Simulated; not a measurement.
**Property card for HCl**

Computed with DFT PBE+D3(BJ), scalar-relativistic, plane waves, PAW.

Cutoff 420 eV; k points 6×6×4 on the computed 4-atom cell (Γ-centred); Gaussian smearing, width 0.02 eV; no spin polarisation.

The structure is relaxed at this level of theory with its symmetry kept. Whether it is the stable form of this composition wasn't checked.

It takes space group Cmc2_1 (No. 36, orthorhombic). Conventional cell: a = 6.079 Å, b = 5.002 Å, c = 5.094 Å, α = 90.00°, β = 90.00°, γ = 90.00°. Around H (site symmetry m) lie 1 Cl at 1.32 Å. Cl (site symmetry m) has 1 H at 1.32 Å as nearest neighbours.

```json
{
  "Volume per atom": "19.36 Å³",
  "Kohn–Sham band gap": "5.89 eV",
  "Löwdin character of the top 1 eV of the valence band": "Cl 3p 99 %",
  "Löwdin character of the lowest 1 eV of the conduction band": "H 1s 51 %, Cl 3p 24 %, Cl 3s 7 %, unprojected 18 %",
  "Bader charges (e)": "H (2 in the cell) 0.35, Cl (2 in the cell) -0.35"
}
```

Cost: 1 run of about 1 core-minutes, on Arm Neoverse V1 (shared hosts).